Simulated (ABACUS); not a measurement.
A run of ABACUS 3.10.1 is set up as follows.

run_abacus.py

```python
"""ABACUS run from a structure file: ASE reads it, the script writes STRU, KPT and INPUT."""
import re
import subprocess
from ase.io import read
from ase.units import Bohr

atoms = read("MgO2.cif")
atoms = atoms[(-atoms.numbers).argsort(kind="stable")]  # ABACUS lists atoms element by element
pseudo = {'Mg': 'Mg.upf', 'O': 'O.upf'}
orbital = {'Mg': 'Mg_confined-atom_8au_3s2p1d.orb', 'O': 'O_confined-atom_6au_2s2p1d.orb'}
magmoms = None
kmesh = [4, 4, 4]
params = {
    'suffix': 'MgO2',
    'calculation': 'relax',
    'basis_type': 'lcao',
    'pseudo_dir': './',
    'orbital_dir': './',
    'symmetry': 1,
    'dft_functional': 'pbe',
    'ecutwfc': 100,
    'pseudo_rcut': 7,
    'nspin': 1,
    'nbands': 53,
    'ks_solver': 'genelpa',
    'smearing_method': 'fd',
    'smearing_sigma': 0.00367493,
    'scf_thr': 1e-07,
    'scf_nmax': 100,
    'mixing_type': 'broyden',
    'mixing_beta': 0.7,
    'cal_force': 1,
    'cal_stress': 1,
    'out_mul': 1,
    'relax_nmax': 60,
    'force_thr_ev': 0.02,
    'relax_method': 'cg',
    'out_stru': 1,
}

symbols = atoms.get_chemical_symbols()
elements = list(dict.fromkeys(symbols))
lines = ["ATOMIC_SPECIES"] + [f"{e} {atoms.get_masses()[symbols.index(e)]:.4f} {pseudo[e]}" for e in elements]
if orbital:
    lines += ["", "NUMERICAL_ORBITAL"] + [orbital[e] for e in elements]
lines += ["", "LATTICE_CONSTANT", f"{1 / Bohr:.10f}", "", "LATTICE_VECTORS"]
lines += [" ".join(f"{x:.10f}" for x in v) for v in atoms.cell]
lines += ["", "ATOMIC_POSITIONS", "Direct"]
for e in elements:
    lines += ["", e, "0.0", str(symbols.count(e))]
    for i, p in enumerate(atoms.get_scaled_positions(wrap=False)):
        if symbols[i] == e:
            mag = "" if magmoms is None else " mag " + " ".join(str(x) for x in (magmoms[i] if isinstance(magmoms[i], list) else [magmoms[i]]))
            lines.append(" ".join(f"{x:.10f}" for x in p) + " 1 1 1" + mag)
open("STRU", "w").write("\n".join(lines) + "\n")
open("KPT", "w").write("K_POINTS\n0\nGamma\n%d %d %d 0 0 0\n" % tuple(kmesh))
open("INPUT", "w").write("INPUT_PARAMETERS\n" + "".join(f"{k:<20s}{v}\n" for k, v in params.items()))

done = subprocess.run(['mpirun', '-np', '4', 'abacus'])
if done.returncode:
    raise SystemExit(done.returncode)
log = open("OUT.MgO2/running_relax.log").read()
print("final energy (eV):", re.findall(r"FINAL_ETOT_IS (\S+)", log))
```

MgO2.cif

```cif
data_MgO2
_cell_length_a 4.82861247
_cell_length_b 4.82861247
_cell_length_c 4.82861247
_cell_angle_alpha 90.00000000
_cell_angle_beta 90.00000000
_cell_angle_gamma 90.00000000
_space_group_name_H-M_alt 'P1'
_space_group_name_Hall 'P 1'
_space_group_IT_number 1
loop_
_space_group_symop_operation_xyz
'x,y,z'
loop_
_atom_site_label
_atom_site_type_symbol
_atom_site_symmetry_multiplicity
_atom_site_Wyckoff_symbol
_atom_site_fract_x
_atom_site_fract_y
_atom_site_fract_z
_atom_site_occupancy
Mg1 Mg 1 a 0.0000000000 0.0000000000 0.0000000000 1
Mg2 Mg 1 a 0.5000000000 0.0000000000 0.5000000000 1
Mg3 Mg 1 a 0.5000000000 0.5000000000 0.0000000000 1
Mg4 Mg 1 a 0.0000000000 0.5000000000 0.5000000000 1
O1 O 1 a 0.5894244400 0.9105755600 0.0894244400 1
O2 O 1 a 0.9105755600 0.0894244400 0.5894244400 1
O3 O 1 a 0.0894244400 0.5894244400 0.9105755600 1
O4 O 1 a 0.4105755600 0.4105755600 0.4105755600 1
O5 O 1 a 0.5894244400 0.5894244400 0.5894244400 1
O6 O 1 a 0.9105755600 0.4105755600 0.0894244400 1
O7 O 1 a 0.0894244400 0.9105755600 0.4105755600 1
O8 O 1 a 0.4105755600 0.0894244400 0.9105755600 1
```

Potentials or basis: PseudoDojo NC SR 0.4.1 PBE standard, DZP LCAO (the cutoffs set its grid).

The run is started by

```sh
$ OMP_NUM_THREADS=1 python run_abacus.py > log
```

Q: Predict the band gap on the k mesh.

A: 3.70 eV, indirect (least direct gap 3.88 eV).

Q: What does it give for the Mulliken charges?

A: Mg +1.19; O -0.59, -0.60 e.

Q: Estimate the energy gained by relaxing.

A: 1.4 meV/atom.

Step by step:
| step | energy change (eV) | largest force (eV/Å) | pressure (GPa) |
| --- | --- | --- | --- |
| 1 | 0.0000 | 0.4460 | 7.34 |
| 2 | 0.0134 | 0.5536 | 5.83 |
| 3 | -0.0163 | 0.0003 | 6.65 |

Caveat: the atomic orbitals were generated for these runs and aren't a published set; the basis of atomic orbitals isn't converged, which shifts pressures, moduli and gaps. A k mesh can miss the band edges.

Cost: the PBE relaxation behind this (12 atoms in its input) took 23 s on 4 MPI ranks of AMD EPYC 9R45 (Zen 5). The host was shared with other jobs, which can slow a run.
